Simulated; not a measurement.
## CdNi₃C: do energies and stresses tell the same story?

All numbers below come from DFT PBE, scalar-relativistic, plane waves, PAW.

Plane waves to 420 eV, a k mesh through Γ of 10×10×10 on the computed 5-atom cell and Gaussian smearing (0.10 eV); no spin polarisation.

Relaxed cell: Pm-3m, a = 3.862 Å, b = 3.862 Å, c = 3.862 Å, α = 90.00°, β = 90.00°, γ = 90.00°, 5 atoms in the primitive cell. Whether it is the stable form of this composition wasn't checked.

Energies at zero smearing and pressures from the stress tensor, at volumes with shape and atoms relaxed:
| V (Å³/atom) | E − E(first) (meV/atom) | P (GPa) |
| --- | --- | --- |
| 10.139 | 0.00 | 31.97 |
| 10.484 | -57.56 | 21.79 |
| 10.830 | -94.96 | 13.24 |
| 11.176 | -115.43 | 6.05 |
| 11.521 | -121.68 | 0.00 |
| 11.867 | -115.96 | -5.09 |
| 12.213 | -100.17 | -9.37 |
| 12.673 | -66.21 | -14.03 |

Q: Check P = −dE/dV between neighbouring volumes, and get the bulk modulus from the pressures alone.

A: With 1 eV/Å³ = 160.2 GPa:
| middle V (Å³/atom) | −ΔE/ΔV (GPa) | mean P (GPa) |
| --- | --- | --- |
| 10.312 | 26.679 | 26.878 |
| 10.657 | 17.337 | 17.514 |
| 11.003 | 9.489 | 9.644 |
| 11.349 | 2.900 | 3.025 |
| 11.694 | -2.655 | -2.544 |
| 12.040 | -7.316 | -7.229 |
| 12.443 | -11.806 | -11.698 |

The two differ by 0.20 GPa at most. The mean of two end pressures misses the average over a step by about ΔV² P″/12, up to 0.15 GPa here; with that taken off 0.05 GPa remains. The stress is the derivative of the free energy, not of the energy at zero smearing, and with free energies 0.01 GPa remains. Around V = 11.521 Å³/atom, the two neighbours give B = −V ΔP/ΔV = 11.521 × 11.14 / 0.691 = 185.6 GPa, against B0 = 184.5 GPa from the Birch–Murnaghan fit of the energies.

A ferromagnetic start lost its moments in a first run, so spin was left out; other magnetic orders weren't tried.

Wall times with 5 atoms in the input, where recorded: PBE single point (8 runs), 6.1 to 58 s each; PBE cell relaxation, 32 s. They ran on one thread (processor not recorded). Each time covers all that its run computed. The program was a development build.
